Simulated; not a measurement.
The system is MnIr.

```
CELL_PARAMETERS angstrom
2.72590 0.00000 0.00000
0.00000 2.72590 0.00000
0.00000 0.00000 3.64300
ATOMIC_POSITIONS crystal
Ir 0.00000 0.00000 0.00000
Mn 0.50000 0.50000 0.50000
```

Program: an electronic-structure code. Alike in all runs: task band structure; potentials or basis built-in PAW; cell as given; cutoff (eV) 420; smearing fermi-dirac 0.05 eV.

**Question.** Order these runs on this cell by their pressure, lowest first.
A. level PBEsol; spin collinear, ferromagnetic start; k mesh 10 × 10 × 7
B. level revPBE; spin collinear, ferromagnetic start; k mesh 10 × 10 × 7
C. level LDA; spin non-collinear, ferromagnetic start, SOC; k mesh 7 × 7 × 5

**Answer.** C (-28.4 GPa), A (-20.2 GPa), B (4.1 GPa).

Caveats: the PAW data sets come from PBE, with cores solved anew for the run's functional, which leaves a small shift of forces and pressure; the starting moments weren't kept (some runs); the pressure on the cell as given is tens of GPa (some runs); the thresholds are loose for stress (some runs); so large a pressure means that the cell lies far from this level's equilibrium, or that cutoff or potentials fall short (some runs).

Runs at the PBE level aren't shown here.

Wall time of the runs with 2 atoms in the input: PBEsol band structure, 15 s; LDA band structure with spin-orbit coupling, 44 s; revPBE band structure, 75 s. They ran on 2 threads of Intel Xeon at 2.5 GHz (Skylake/Cascade Lake). Each time covers all that its run computed. The hosts were shared, so the times are rough. The program was a development build.
